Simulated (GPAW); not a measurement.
NiO2:

```xyz
3
Lattice="2.7988 0.0000 0.0000 -1.3994 2.4238 0.0000 0.0000 0.0000 4.6183" Properties=species:S:1:pos:R:3 pbc="T T T"
Ni    0.0000    0.0000    2.3091
O     0.0000    1.6159    1.3576
O     1.3994    0.8079    3.2607
```

The cell comes from a database or a generator and needn't be the stable form of this composition.

Base run:

| Quantity | Value |
| --- | --- |
| Program | GPAW 26.7.0 |
| Functional | RPBE |
| Potentials or basis | the program's PAW data sets (release 1.2.1) made for this functional |
| Cutoff | 800 eV |
| Basis | pw |
| k mesh | 8 × 8 × 5 |
| Occupations | fermi-dirac, width 0.05 eV |
| Spin | collinear spin, ferromagnetic start |
| Starting moments | [1.0, 0.0, 0.0] μB |

Its results: band gap on the k mesh 1.09 eV, indirect (least direct gap 1.32 eV); pressure 13.1 GPa; net moment 0.00 μB per cell; largest force 0.595 eV/Å.

Question: The run is repeated on the same cell with these changes: functional from RPBE to revPBE. What comes out?

Answer: Band gap on the k mesh 1.08 eV, indirect (least direct gap 1.31 eV); pressure 11.5 GPa; net moment 0.00 μB per cell; largest force 0.498 eV/Å.

Caveats: the stock nickel data set gives pressures a few GPa off other programs; the run has no moments, though such compounds are often magnetic; a magnetic state may lie lower.

A k mesh can miss the band edges.

Wall-clock times with 3 atoms in the input: RPBE band structure, 1.7 min; revPBE band structure, 1.7 min. They ran on one thread of Arm Neoverse V2. The times give a sense of scale, and aren't a controlled comparison. The hosts were shared with other jobs.
